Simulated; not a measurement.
# ScAg: molecular dynamics by PAW and LAPW

Aim: follow ScAg in time (20 steps of 2 fs at constant energy, with velocities drawn for 300 K) with PAW and LAPW. Both runs start alike, so that frozen cores can be judged against all electrons.

Program: an electronic-structure code. Level of theory: DFT LDA, scalar-relativistic. These are calculated values, not measurements.

### Step 1. The starting structure

The cell holds 4 atoms (Ag2Sc2): a = 6.824 Å, b = 3.412 Å, c = 3.412 Å, α = 90.00°, β = 90.00°, γ = 90.00°.

As a file:

```
Sc Ag
1.0
     6.82400    0.00000    0.00000
     0.00000    3.41200    0.00000
     0.00000    0.00000    3.41200
Sc Ag
2 2
Direct
  0.25000 0.50000 0.50000
  0.75000 0.50000 0.50000
  0.00000 0.00000 0.00000
  0.50000 0.00000 0.00000
```

The cell comes from a crystallographic database entry that wasn't checked; take it as a given geometry, which may be far from equilibrium.

### Step 2. Frozen-core PAW

Contents of input.yaml:

```yaml
crystal:
  lattice:
    - [6.824, 0.0, 0.0]
    - [0.0, 3.412, 0.0]
    - [0.0, 0.0, 3.412]
  atoms:
    - { symbol: Sc, position: [0.25, 0.5, 0.5] }
    - { symbol: Sc, position: [0.75, 0.5, 0.5] }
    - { symbol: Ag, position: [0.0, 0.0, 0.0] }
    - { symbol: Ag, position: [0.5, 0.0, 0.0] }
kpoints:
  mp_grid: { grid: [3, 6, 6] }
scf:
  occupations: { method: fermi_dirac, width: 0.08 }
hamiltonian:
  xc: lda
  pseudopotentials: { kind: paw }
output:
  forces: true
  stress: true
md:
  timestep: 2.0
  n_steps: 20
  ensemble: nve
  temperature: 300
  initial_velocities: maxwell_boltzmann
  seed: 301015
```

Command:

```bash
> dft run input.yaml --threads 2 --pin off --max-ram 4096MiB --backend cpu --events-out ev --progress --plain --runs-dir out
```

Output (excerpt; [...] marks lines left out):

```text
Warning: md: disabling space-group detection — thermal motion breaks the input geometry's symmetry, so no spatial operation reduces the k-mesh or symmetrises the density; time reversal is kept, so that k and −k are solved as one point where they differ and the mesh holds both, and exact [...]
Warning: output.stress: scf.convergence.dr2_threshold = 4e-9 eV (the default of an md: trajectory) is looser than the 4e-10 eV advised for a printed stress (1e-10 eV for each atom of the cell: 4). What an SCF threshold leaves in a stress goes as its square root, and in the free energy as [...]
Pseudopotentials: kind: paw
Pseudopotential: Sc, paw, valence charge 11, recommended cutoff 420 eV (normal)
Pseudopotential: Ag, paw, valence charge 19, recommended cutoff 420 eV (normal)
Functional definition: SPW92
[...]
Crystal: 4 atoms, lattice volume = 79.443 Å³
Basis set: ecut = 420 eV, 1555 PW (Γ)
Bands: 36, of which v1, the nominal top of the filled ones, is band 30 counted from 1 (29 counted from 0)
Symmetry: 1 space group operations
k-points: 56 of 108 (time reversal used)
[...]
SCF iter   1: F=—  HF=-19095.551460 eV  |F-HF|=—  |Δ(HF+E_count)|=         —  Δρ=9.05e-3  dr2=4.99e-2  ethr=1.77e-3  ⟨swp⟩=3.2  Hψ=6067  notcnv=0
[...]
md step     0: t =     0.00 fs  T =   300.0 K  F+E_penalty+E_count = -19095.53799090 eV  E_kin = 0.116334 eV  conserved = -19095.42165690 eV  P_inst = -5.2289 GPa  (7 SCF iters)
[...]
md step     4: t =     8.00 fs  T =   288.6 K  F+E_penalty+E_count = -19095.53357112 eV  E_kin = 0.111917 eV  conserved = -19095.42165458 eV  P_inst = -5.2017 GPa  (7 SCF iters)
[...]
md step     5: t =    10.00 fs  T =   282.3 K  F+E_penalty+E_count = -19095.53113331 eV  E_kin = 0.109480 eV  conserved = -19095.42165309 eV  P_inst = -5.1868 GPa  (2 SCF iters)
SCF iter   1: F=—  HF=-19095.528203 eV  |F-HF|=—  |Δ(HF+E_count)|=         —  Δρ=1.39e-5  dr2=6.10e-8  ethr=2.07e-10  ⟨swp⟩=3.1  Hψ=6120  notcnv=0
[...]
```

### Step 3. The log goes on: 20 steps of 2.0 fs from 300 K

The log, continued (excerpt; [...] marks lines left out):

```text
SCF iter   2: F=—  HF=-19095.528203 eV  |F-HF|=—  |Δ(HF+E_count)|=   2.37e-9  Δρ=7.57e-6  dr2=2.05e-8  ethr=1.02e-10  ⟨swp⟩=1.0  Hψ=2464  notcnv=0
[...]
md step     6: t =    12.00 fs  T =   274.8 K  F+E_penalty+E_count = -19095.52820327 eV  E_kin = 0.106552 eV  conserved = -19095.42165122 eV  P_inst = -5.1689 GPa  (3 SCF iters)
[...]
md step     9: t =    18.00 fs  T =   245.4 K  F+E_penalty+E_count = -19095.51679077 eV  E_kin = 0.095147 eV  conserved = -19095.42164401 eV  P_inst = -5.0998 GPa  (2 SCF iters)
[...]
md step    12: t =    24.00 fs  T =   208.1 K  F+E_penalty+E_count = -19095.50234966 eV  E_kin = 0.080715 eV  conserved = -19095.42163436 eV  P_inst = -5.0135 GPa  (2 SCF iters)
[...]
md step    15: t =    30.00 fs  T =   166.8 K  F+E_penalty+E_count = -19095.48631882 eV  E_kin = 0.064696 eV  conserved = -19095.42162308 eV  P_inst = -4.9190 GPa  (2 SCF iters)
[...]
SCF converged after 6 iterations
Free energy (F): -19095.460574 eV
[...]
E sigma→0 (E₀):  -19095.422280 eV
Entropy (-TS):   -0.076586 eV (-19.147 meV/atom)
Fermi energy:    13.319408 eV
[...]
--- Forces (eV/Å), atoms counted from 1 ---
  atom   1  Sc    -0.44711736    -0.14395480    -0.12481600
  atom   2  Sc    -0.20636627     0.17095913    -0.28422513
  atom   3  Ag     0.29832063    -0.11750782     0.37348782
  atom   4  Ag     0.35517306     0.09050256     0.03556201
[...]
--- Stress (GPa, compression-positive) ---
       -4.901596      -0.006726       0.324282
       -0.006726      -4.765300      -0.135830
        0.324282      -0.135830      -4.852053
  P = ⅓ Tr σ = -4.8396 GPa (-48.396 kbar)
--- MD trajectory: 20 steps, t = 0.0 → 40.0 fs ---
  final state: T = 100.5 K   F+E_penalty+E_count = -19095.46057365 eV   E_kin = 0.038969 eV
  conserved energy: peak-to-peak 5.265e-5 eV (1.316e-5 eV/atom) over 40.0 fs
```

Wall time 1.8 min (2 threads of Arm Neoverse V1, shared host); peak memory 0.47 GiB.

### Step 4. What the atoms did

The trajectory, every 2 steps (energies from step 0); msd is the mean square displacement from the start, the centre of mass held:

```csv
time (fs),T (K),potential energy change (meV/atom),total energy change (meV/atom),pressure (GPa),msd Sc (Å²),msd Ag (Å²)
0.0,300,0.0,0.00,-5.2,0.000,0.000
4.0,297,0.3,0.00,-5.2,0.000,0.000
8.0,289,1.1,0.00,-5.2,0.001,0.000
12.0,275,2.4,0.00,-5.2,0.002,0.001
16.0,256,4.2,0.00,-5.1,0.003,0.001
20.0,234,6.4,0.00,-5.1,0.005,0.002
24.0,208,8.9,0.01,-5.0,0.006,0.003
28.0,181,11.6,0.01,-5.0,0.008,0.004
32.0,153,14.3,0.01,-4.9,0.010,0.005
36.0,126,16.9,0.01,-4.8,0.011,0.006
40.0,100,19.4,0.01,-4.8,0.013,0.007
```

time (fs), T (K) and a bar:
```
      0.0        300 ##############################
      2.0        299 ##############################
      4.0        297 ##############################
      6.0        294 #############################
      8.0        289 ############################
     10.0        282 ###########################
     12.0        275 ##########################
     14.0        266 #########################
     16.0        256 #######################
     18.0        245 ######################
     20.0        234 ####################
     22.0        221 ##################
     24.0        208 ################
     26.0        195 ##############
     28.0        181 ############
     30.0        167 ##########
     32.0        153 ########
     34.0        139 ######
     36.0        126 ####
     38.0        113 ##
     40.0        100
```

### Step 5. Positions and forces

Extended XYZ, with forces in eV/Å:

```xyz
4
Lattice="6.824 0.000 0.000 0.000 3.412 0.000 0.000 0.000 3.412" Properties=species:S:1:pos:R:3:forces:R:3 pbc="T T T" time_fs=4.0 T=297 dE=0.0011
Sc    1.720    1.711    1.711   -0.057   -0.014   -0.020
Sc    5.125    1.700    1.715   -0.018    0.018   -0.031
Ag   -0.003    0.003   -0.010    0.034   -0.010    0.043
Ag    3.406   -0.002    0.004    0.042    0.005    0.008
4
Lattice="6.824 0.000 0.000 0.000 3.412 0.000 0.000 0.000 3.412" Properties=species:S:1:pos:R:3:forces:R:3 pbc="T T T" time_fs=10.0 T=282 dE=0.0069
Sc    1.740    1.718    1.719   -0.142   -0.035   -0.046
Sc    5.135    1.691    1.728   -0.048    0.046   -0.078
Ag   -0.006    0.007   -0.024    0.086   -0.025    0.105
Ag    3.397   -0.006    0.009    0.104    0.015    0.019
4
Lattice="6.824 0.000 0.000 0.000 3.412 0.000 0.000 0.000 3.412" Properties=species:S:1:pos:R:3:forces:R:3 pbc="T T T" time_fs=16.0 T=256 dE=0.0170
Sc    1.759    1.724    1.727   -0.221   -0.058   -0.070
Sc    5.145    1.682    1.740   -0.079    0.073   -0.125
Ag   -0.010    0.011   -0.038    0.136   -0.043    0.166
Ag    3.388   -0.009    0.015    0.164    0.028    0.029
4
Lattice="6.824 0.000 0.000 0.000 3.412 0.000 0.000 0.000 3.412" Properties=species:S:1:pos:R:3:forces:R:3 pbc="T T T" time_fs=20.0 T=234 dE=0.0257
Sc    1.771    1.729    1.731   -0.270   -0.074   -0.083
Sc    5.151    1.677    1.748   -0.101    0.092   -0.156
Ag   -0.012    0.014   -0.047    0.169   -0.055    0.205
Ag    3.383   -0.012    0.019    0.203    0.037    0.034
4
Lattice="6.824 0.000 0.000 0.000 3.412 0.000 0.000 0.000 3.412" Properties=species:S:1:pos:R:3:forces:R:3 pbc="T T T" time_fs=24.0 T=208 dE=0.0356
Sc    1.782    1.733    1.736   -0.316   -0.089   -0.095
Sc    5.157    1.672    1.755   -0.123    0.109   -0.186
Ag   -0.014    0.017   -0.056    0.200   -0.068    0.243
Ag    3.378   -0.014    0.023    0.239    0.048    0.037
4
Lattice="6.824 0.000 0.000 0.000 3.412 0.000 0.000 0.000 3.412" Properties=species:S:1:pos:R:3:forces:R:3 pbc="T T T" time_fs=30.0 T=167 dE=0.0517
Sc    1.797    1.738    1.741   -0.376   -0.112   -0.109
Sc    5.165    1.665    1.764   -0.156    0.135   -0.228
Ag   -0.016    0.021   -0.068    0.242   -0.087    0.297
Ag    3.371   -0.017    0.029    0.289    0.064    0.040
4
Lattice="6.824 0.000 0.000 0.000 3.412 0.000 0.000 0.000 3.412" Properties=species:S:1:pos:R:3:forces:R:3 pbc="T T T" time_fs=36.0 T=126 dE=0.0676
Sc    1.808    1.742    1.747   -0.423   -0.132   -0.120
Sc    5.172    1.659    1.772   -0.187    0.158   -0.264
Ag   -0.018    0.024   -0.079    0.279   -0.106    0.345
Ag    3.364   -0.020    0.035    0.332    0.080    0.039
4
Lattice="6.824 0.000 0.000 0.000 3.412 0.000 0.000 0.000 3.412" Properties=species:S:1:pos:R:3:forces:R:3 pbc="T T T" time_fs=40.0 T=100 dE=0.0774
Sc    1.814    1.745    1.750   -0.447   -0.144   -0.125
Sc    5.176    1.656    1.776   -0.206    0.171   -0.284
Ag   -0.018    0.026   -0.087    0.298   -0.118    0.373
Ag    3.361   -0.022    0.039    0.355    0.091    0.036
```

### Step 6. Full-potential LAPW

input.yaml, as its differences from that of step 2:

```diff
@@ -16,3 +16,3 @@
   xc: lda
-  pseudopotentials: { kind: paw }
+  pseudopotentials: { kind: all_electron, lapw: { basis_error: 0.001 } }
 output:
```

Command:

```bash
> dft run input.yaml --threads 2 --pin off --max-ram 4096MiB --backend cpu --events-out ev --progress --plain --runs-dir out
```

Output (excerpt; [...] marks lines left out):

```text
Warning: md: disabling space-group detection — thermal motion breaks the input geometry's symmetry, so no spatial operation reduces the k-mesh or symmetrises the density; time reversal is kept, so that k and −k are solved as one point where they differ and the mesh holds both, and exact [...]
LAPW: plane waves up to 7.738 Å⁻¹, error target 1.0e-3 eV per atom; small_component_spin mean_spin; Sc in spheres of 1.389 Å, 11 of its electrons in bands, Dirac shells []; Ag in spheres of 1.477 Å, 19 of its electrons in bands, Dirac shells []
[...]
Pseudopotentials: kind: all_electron
Pseudopotential: Sc, LAPW, valence charge 11, Koelling and Harmon's equation, gaussian nucleus
Pseudopotential: Ag, LAPW, valence charge 19, Koelling and Harmon's equation, gaussian nucleus
Functional definition: SPW92
[...]
Crystal: 4 atoms, lattice volume = 79.443 Å³
Basis set: ecut = 228.14241572494865 eV, 625 PW (Γ), exchange–correlation at level 2
[...]
md step    20: t =    40.00 fs  T =   100.6 K  F+E_penalty+E_count = -330546.92590278 eV  E_kin = 0.039001 eV  conserved = -330546.88700054 eV  P_inst = -4.7627 GPa  (8 SCF iters)
NSCF: frozen V_eff on 56 k-points
[...]
SCF converged after 8 iterations
Free energy (F): -330546.925903 eV
[...]
E sigma→0 (E₀):  -330546.887612 eV
Entropy (-TS):   -0.076582 eV (-19.146 meV/atom)
Fermi energy:    14.130882 eV
[...]
--- Forces (eV/Å), atoms counted from 1 ---
  atom   1  Sc    -0.44706410    -0.14372755    -0.12484858
  atom   2  Sc    -0.20623930     0.17072745    -0.28406845
  atom   3  Ag     0.29829954    -0.11746479     0.37327397
  atom   4  Ag     0.35499898     0.09046619     0.03563821
[...]
--- Stress (GPa, compression-positive) ---
       -4.894709      -0.006816       0.324162
       -0.006816      -4.758130      -0.135808
        0.324162      -0.135808      -4.845061
  P = ⅓ Tr σ = -4.8326 GPa (-48.326 kbar)
--- Band table (eV; the first three rows and the last of 56) ---
[...]
--- MD trajectory: 20 steps, t = 0.0 → 40.0 fs ---
  final state: T = 100.6 K   F+E_penalty+E_count = -330546.92590278 eV   E_kin = 0.039001 eV
  conserved energy: peak-to-peak 5.393e-5 eV (1.348e-5 eV/atom) over 40.0 fs
```

Run time: 12 min. Hardware: 2 threads of Arm Neoverse V1, shared host; peak memory 0.63 GiB.

### Step 7. What the atoms did

One step in 2; energies are changes from step 0; msd is the mean square displacement from the start, the centre of mass held:

```
time (fs)  T (K)  potential energy change (meV/atom)  total energy change (meV/atom)  pressure (GPa)  msd Sc (Å²)  msd Ag (Å²)
      0.0    300                                 0.0                            0.00            -5.2        0.000        0.000
      4.0    297                                 0.3                            0.00            -5.2        0.000        0.000
      8.0    289                                 1.1                            0.00            -5.2        0.001        0.000
     12.0    275                                 2.4                            0.00            -5.2        0.002        0.001
     16.0    256                                 4.2                            0.00            -5.1        0.003        0.001
     20.0    234                                 6.5                            0.00            -5.1        0.005        0.002
     24.0    208                                 8.9                            0.01            -5.0        0.006        0.003
     28.0    181                                11.6                            0.01            -4.9        0.008        0.004
     32.0    153                                14.3                            0.01            -4.9        0.010        0.005
     36.0    126                                16.9                            0.01            -4.8        0.011        0.006
     40.0    101                                19.4                            0.01            -4.8        0.013        0.007
```

time (fs), T (K) and a bar:
```
      0.0        300 ##############################
      2.0        299 ##############################
      4.0        297 ##############################
      6.0        294 #############################
      8.0        289 ############################
     10.0        282 ###########################
     12.0        275 ##########################
     14.0        266 #########################
     16.0        256 #######################
     18.0        245 ######################
     20.0        234 ####################
     22.0        221 ##################
     24.0        208 ################
     26.0        195 ##############
     28.0        181 ############
     30.0        167 ##########
     32.0        153 ########
     34.0        139 ######
     36.0        126 ####
     38.0        113 ##
     40.0        101
```

### Step 8. Summary of results

| quantity | value |
| --- | --- |
| PAW: length | 20 steps of 2 fs |
| PAW: temperature, first and last step | 300 and 100 K |
| PAW: temperature, second half | mean 167 K, from 100 to 234 K |
| PAW: potential energy, second half | +13 meV/atom from this run's first step |
| PAW: largest change of the total energy | 0.01 meV/atom |
| PAW: mean square displacement, second half | Sc 0.009, Ag 0.004 Å² |
| LAPW: length | 20 steps of 2 fs |
| LAPW: temperature, first and last step | 300 and 101 K |
| LAPW: temperature, second half | mean 167 K, from 101 to 234 K |
| LAPW: potential energy, second half | +13 meV/atom from this run's first step |
| LAPW: largest change of the total energy | 0.01 meV/atom |
| LAPW: mean square displacement, second half | Sc 0.009, Ag 0.004 Å² |

What this shows: The temperature starts at 300 K and averages 167 K in the second half, where it still falls, from 234 to 100 K. The total energy strays from its start by at most 0.01 meV/atom, under 0.1 % of the mean kinetic energy, so a step of 2 fs is short enough over this time. The farthest move is 0.12 Å, against a mean nearest distance of 3.0 Å at the start: no atom has changed site so far. From the same start the temperatures of the two runs stay within 0.1 K of each other. 40 fs on 4 atoms is far too short and small for converged averages. LAPW took about 7 times as long as PAW (12 min against 1.8 min, on a shared host and with the outputs that each input asks for).
